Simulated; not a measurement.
MnRh: do energies and stresses tell the same story?

The calculation used DFT r2SCAN, scalar-relativistic, plane waves, PAW.

Plane waves to 500 eV, a k mesh through Γ of 16×16×12 on the computed 2-atom cell and Gaussian smearing (0.10 eV); collinear spin from starting moments 4.07 0.51 μB.

Relaxed cell: Pm-3m, a = 3.023 Å, b = 3.023 Å, c = 3.023 Å, α = 90.00°, β = 90.00°, γ = 90.00°, 2 atoms in the primitive cell. Whether it is the stable form of this composition wasn't checked.

Energies at zero smearing and pressures from the stress tensor, at volumes with shape and atoms relaxed:
```json
{"V (Å³/atom)": "12.986", "E − E(first) (meV/atom)": "0.00", "P (GPa)": "13.58"}
{"V (Å³/atom)": "13.400", "E − E(first) (meV/atom)": "-25.02", "P (GPa)": "6.12"}
{"V (Å³/atom)": "13.815", "E − E(first) (meV/atom)": "-32.52", "P (GPa)": "0.01"}
{"V (Å³/atom)": "14.229", "E − E(first) (meV/atom)": "-25.69", "P (GPa)": "-4.90"}
{"V (Å³/atom)": "14.644", "E − E(first) (meV/atom)": "-7.64", "P (GPa)": "-8.76"}
```

Problem. Check P = −dE/dV between neighbouring volumes, and get the bulk modulus from the pressures alone.

Solution. With 1 eV/Å³ = 160.2 GPa:
```
middle V (Å³/atom)  −ΔE/ΔV (GPa) mean P (GPa)
            13.193         9.671         9.848
            13.608         2.901         3.063
            14.022        -2.640        -2.446
            14.437        -6.980        -6.830
```

The two differ by 0.19 GPa at most. The mean of two end pressures misses the average over a step by about ΔV² P″/12, up to 0.12 GPa here; with that taken off 0.10 GPa remains. The stress is the derivative of the free energy, not of the energy at zero smearing, and with free energies 0.01 GPa remains. The largest site moment goes from 3.58 to 3.84 μB along the series, which bends P(V). Around V = 13.815 Å³/atom, the two neighbours give B = −V ΔP/ΔV = 13.815 × 11.02 / 0.829 = 183.7 GPa, against B0 = 182.4 GPa from the Birch–Murnaghan fit of the energies.

The state reached may not be the lowest one. Only parallel moments were tried here.

Only this magnetic start was tried.

Cost: 6 runs of about 23 core-minutes in all, on Arm Neoverse V1 (shared hosts).